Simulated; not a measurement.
Crystal: LuSb.

```xyz
2
Lattice="0.0000 3.0393 3.0393 3.0393 0.0000 3.0393 3.0393 3.0393 0.0000" Properties=species:S:1:pos:R:3 pbc="T T T"
Lu    0.0000    0.0000    0.0000
Sb    3.0393    3.0393    3.0393
```

The cell is a database's computed one.

Base run:

| Property | Result |
| --- | --- |
| Program | unnamed code |
| Functional | LDA |
| Potentials or basis | all-electron LAPW, scalar-relativistic |
| Cutoff | 221 eV |
| Density cutoff | 883 eV |
| Basis error allowed | 0.001 eV/atom |
| k mesh | 8 × 8 × 8 |
| Occupations | fermi-dirac, width 0.05 eV |
| Spin | no spin polarisation |

Its results: pressure -4.6 GPa.

**Question.** The run is repeated on the same cell with these changes: functional from LDA to PBEsol. What comes out?

**Answer.** Pressure -2.5 GPa.

PBEsol binds less tightly than LDA, so the same cell stands under more pressure.

Not every run made on this cell is shown here.

Wall time of the runs with 2 atoms in the input: LDA band structure, 13 s on one thread of Arm Neoverse V2; PBEsol band structure, 21 s on one thread of Arm Neoverse V1. This isn't a like-for-like benchmark. The hosts were shared with other jobs. The program was a development build.
